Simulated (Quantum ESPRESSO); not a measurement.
# TiSeS under changes of volume

One of the cells (21.715 Å³/atom); the others are scaled copies at fixed shape and fractional positions:

```
Se Ti S
1.0
     3.48827    0.00000    0.00000
    -1.74413    3.02093    0.00000
     0.00000    0.00000    6.18189
Se Ti S
1 1 1
Direct
  0.66667 0.33333 0.24321
  0.33333 0.66667 0.98598
  0.00000 0.00000 0.77081
```

The cell comes from a database or a generator and needn't be the stable form of this composition.

- Program: Quantum ESPRESSO 7.5
- Functional: LDA
- Potentials or basis: GBRV 1.5 LDA
- Cutoff: 612 eV
- Density cutoff: 4898 eV
- k mesh: 9 × 9 × 5
- Occupations: fermi-dirac, width 0.05 eV
- Spin: no spin polarisation

| volume (Å³/atom) | energy over the lowest point (meV/atom) | pressure (GPa) | largest force (eV/Å) |
| --- | --- | --- | --- |
| 20.412 | 0.00 | 0.1 | 0.565 |
| 20.846 | ? | ? | ? |
| 21.280 | 9.65 | -3.6 | 0.173 |
| 21.715 | 21.50 | -5.2 | 0.308 |
| 22.149 | 37.39 | -6.6 | 0.508 |
| 22.583 | 56.89 | -7.8 | 0.694 |
| 23.017 | 79.64 | -9.0 | 0.867 |

Task: What does the run at 20.846 Å³/atom give?

Result: Energy over the lowest point 2.33 meV/atom; pressure -1.8 GPa; largest force 0.313 eV/Å.

Worked out: A Birch-Murnaghan fit of order 3 (a polynomial in V^(-2/3)) to the other rows has its minimum at 20.44 Å³/atom with B0 = V·E''(V) = 96 GPa and B' = 4.1 at fixed shape and positions, which overstates the stiffness. It gives 2.31 meV/atom at 20.846 Å³/atom, against the run's 2.33, and -dE/dV = -1.8 GPa, against -1.8.

Energies are extrapolated to zero smearing.

Cost: 7 timed runs behind this (LDA single point; inputs of 3 atoms) took 35 to 40 s of wall time each (median 36 s), on 2 MPI ranks of Intel Xeon Platinum 8259CL (Skylake/Cascade Lake). Launch command: `OMP_NUM_THREADS=1 mpirun -n 2 pw.x -nk 2 -in pw.in > pw.out`. The hosts were shared, so the times are rough.
